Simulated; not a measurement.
# Calculated quadrupolar parameters for ZrO2

The cell is a Materials Project structure (computed, not necessarily an observed phase), atoms as given.

```cif
data_ZrO2
_symmetry_space_group_name_H-M 'Pbca'
_symmetry_Int_Tables_number 61
_cell_length_a 5.2188
_cell_length_b 5.3104
_cell_length_c 10.2164
_cell_angle_alpha 90.000
_cell_angle_beta 90.000
_cell_angle_gamma 90.000
loop_
_atom_site_label
_atom_site_type_symbol
_atom_site_symmetry_multiplicity
_atom_site_Wyckoff_symbol
_atom_site_fract_x
_atom_site_fract_y
_atom_site_fract_z
Zr Zr 8 c 0.5409 0.8412 0.1382
O9 O 8 c 0.8346 0.6699 0.0338
O11 O 8 c 0.2489 0.0871 0.2246
```

One atom of each set is listed.

Computed with an electronic-structure code: DFT, PBE, plane waves and PAW (field gradients read without the response of the frozen cores, which leaves them typically 4 to 6 % off), scalar-relativistic, 420 eV cutoff, Γ-centred 5×5×3 k-points, Fermi–Dirac smearing 0.02 eV.

C_Q = eQV_zz/h, which is 24.18 MHz for Q = 1 b and V_zz = 10²¹ V/m²; η = (V_xx − V_yy)/V_zz.

⁹¹Zr: I = 5/2, Q = -176.0 mb; O-17: I = 5/2, Q = -25.58 mb. Quadrupole moments are those of Pyykkö's year-2017 table.

```json
{"site": "Zr", "atoms": "8", "first shell": "7 O at 2.06–2.23 Å", "V_zz (10²¹ V/m²)": "5.37", "η": "0.35", "C_Q (MHz)": "-22.8"}
{"site": "O9", "atoms": "8", "first shell": "3 Zr at 2.06–2.15 Å", "V_zz (10²¹ V/m²)": "1.22", "η": "0.93", "C_Q (MHz)": "-0.755"}
{"site": "O11", "atoms": "8", "first shell": "4 Zr at 2.19–2.23 Å", "V_zz (10²¹ V/m²)": "1.50", "η": "0.18", "C_Q (MHz)": "-0.929"}
```

Without spin–orbit coupling (the program notes it for Zr) the gradients can shift by some per cent, and by up to a factor of two, as the program warns. Where η is near 1 the sign of V_zz means little.

Hardware: 1 thread of AMD EPYC 9R14 (Zen 4) (x86_64; 16 cores open to the job, memory cap 3.0 GiB, no GPU), a shared host with a load of 0.1 a core. Wall time 25 s, CPU time 25 s, peak memory 0.84 GiB.
